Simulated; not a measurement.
Crystal: CuO.

```
Cu O
1.0
     2.34465   -1.71340    0.00000
     2.34465    1.71340    0.00000
    -0.86055    0.00000    5.05944
Cu O
2 2
Cartesian
  1.1723 0.8457 0.0000
  0.7420 -0.8457 2.5297
  2.0724 -0.2841 1.2836
  1.6421 0.2841 3.8133
```

* Program: an electronic-structure code
* Task: relaxation of cell and atoms
* Functional: LDA
* Potentials or basis: all-electron LAPW, scalar-relativistic
* Basis error allowed: 0.002 eV/atom
* k mesh: 8 × 8 × 4
* Occupations: fermi-dirac, width 0.05 eV
* Spin: no spin polarisation

At the start: volume 10.16 Å³/atom.

**Question.** Where does the relaxation end?

**Answer.** Over 13 steps the energy falls by 64.4 meV/atom and the volume is 10.28 Å³/atom (+1.1 %); space group P4_2/mmc (No. 131, to 0.05 Å).

The path:
```
step  energy change (eV)  largest force (eV/Å)  volume (Å³)
   1              0.0000                0.7999        40.65
   2             -0.0802                0.6431        39.84
   3             -0.1631                0.1442        38.92
   4             -0.2080                0.0248        40.10
   5             -0.2387                0.1140        41.13
   6             -0.2499                0.0005        41.02
   7             -0.2508                0.0006        41.08
   8             -0.2508                0.0001        41.09
   9             -0.2569                0.0001        41.09
  10             -0.2575                0.0005        41.10
  11             -0.2575                0.0014        41.11
  12             -0.2575                0.0001        41.11
  13             -0.2576                0.0001        41.11
```

Final structure:
```yaml
crystal:
  lattice:
    - [2.01299, -2.01620, 0.15855]
    - [2.01299, 2.01620, 0.15855]
    - [-0.39669, 0.00000, 5.03278]
  atoms:
    - { symbol: Cu, position: [0.99425, 0.49425, 0.00185] }
    - { symbol: Cu, position: [0.49425, 0.99425, 0.50185] }
    - { symbol: O, position: [0.49426, 0.49423, 0.25185] }
    - { symbol: O, position: [0.49423, 0.49426, 0.75185] }
```

Caveat: the k mesh is thin for a metal, which can move the energy by tens of meV per atom; the run has no spin polarisation.

Time and hardware: the LDA cell relaxation behind this (4 atoms in its input) needed 5.6 min on 2 threads of Arm Neoverse V2, with a peak memory of 0.61 GiB. Command: `dft run input.yaml --threads 2 --pin off --max-ram 6144MiB --backend cpu --events-out ev --progress --plain --runs-dir out`. The host was shared, so the time is rough. The program was a development build.
